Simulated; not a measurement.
**One structure type, 4 elements: TiCl4, GeCl4, SiCl4 and others**

The numbers come from a DFT calculation (PBE, plane waves and PAW, scalar-relativistic, 420 eV cutoff). The cells come from the COD and the Materials Project (computed, not necessarily observed phases), with the atoms as given or relaxed (PBE, cell held). Forces reach 0.3 eV/Å in them. Spin–orbit coupling is left out. All compounds take space group P2_1/c with the same Wyckoff sites and nearly the same cell shape, and differ in the element M (Ti, Ge, Si, Sn). Sites are named by their Wyckoff letter. V_zz in 10²¹ V/m².

Q: Rank the compounds by |V_zz| at M on e, smallest first.
A. SnCl4 (MP, relaxed; edges in Å 9.968, 6.787, 10.089; β = 103.0°; 4 Cl at 2.31–2.32 Å)
B. TiCl4 (COD, relaxed; edges in Å 9.670, 6.474, 9.682; β = 102.2°; 4 Cl at 2.18 Å)
C. SiCl4 (MP; edges in Å 9.791, 6.439, 9.892; β = 103.3°; 4 Cl at 2.02 Å)
D. GeCl4 (COD, relaxed; edges in Å 9.690, 6.451, 9.774; β = 103.1°; 4 Cl at 2.13–2.14 Å)

A: C (0.068), D (0.19), B (0.23), A (0.61).

Timing: 4 timed runs behind this (inputs of 20 atoms) took 81 s to 5.6 min of wall time each, on 1 to 4 threads of various Arm Neoverse processors. The hosts were shared, so the times are rough. The program was a development build.
